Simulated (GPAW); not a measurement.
The system is VH2.

```
CELL_PARAMETERS angstrom
0.00000 2.13550 2.13550
2.13550 0.00000 2.13550
2.13550 2.13550 0.00000
ATOMIC_POSITIONS crystal
V 0.00000 0.00000 0.00000
H 0.75000 0.75000 0.75000
H 0.25000 0.25000 0.25000
```

```yaml
Program: GPAW 26.7.0
Task: relaxation of cell and atoms
Functional: LDA
Potentials_or_basis: the program's PAW data sets (release 1.2.1) made for this functional
Cutoff: 600 eV
Basis: pw
k_mesh: 11 × 11 × 11
Occupations: improved-tetrahedron-method
Spin: collinear spin, ferromagnetic start
Starting_moments: "[2.0, 0.0, 0.0] μB"
Hubbard_terms: V d U = 4 eV
```

At the start: pressure 6.3 GPa; volume 6.49 Å³/atom.

How do energy, volume and symmetry change on relaxing?

Over 7 steps the energy falls by 6.5 meV/atom and the volume is 6.78 Å³/atom (+4.5 %); space group Fm-3m (No. 225, to 0.05 Å); moment 1.72 μB per cell.

Step by step:
| step | energy change (eV) | largest force (eV/Å) | pressure (GPa) | volume (Å³) |
| --- | --- | --- | --- | --- |
| 1 | 0.0000 | 0.0000 | 6.28 | 19.48 |
| 2 | -0.0020 | 0.0000 | 5.89 | 19.53 |
| 3 | -0.0056 | 0.0000 | 5.15 | 19.62 |
| 4 | -0.0100 | 0.0000 | 4.13 | 19.76 |
| 5 | -0.0143 | 0.0000 | 2.91 | 19.94 |
| 6 | -0.0177 | 0.0000 | 1.58 | 20.13 |
| 7 | -0.0196 | 0.0000 | 0.22 | 20.35 |

Final structure:
```
V H
1.0
     0.00000    2.16692    2.16692
     2.16692    0.00000    2.16692
     2.16692    2.16692    0.00000
V H
1 2
Direct
  0.00000 0.00000 0.00000
  0.75000 0.75000 0.75000
  0.25000 0.25000 0.25000
```

Caveat: each step starts from the last one's moments, so a moment once lost doesn't come back; the real-space grid changes only in steps as the cell moves; the U is typed as a test and isn't derived for this compound.

Cost: the LDA+U cell relaxation behind this (3 atoms in its input) needed 3 min (wall time) on one thread of Arm Neoverse V2. The host was shared with other jobs, which can slow a run.
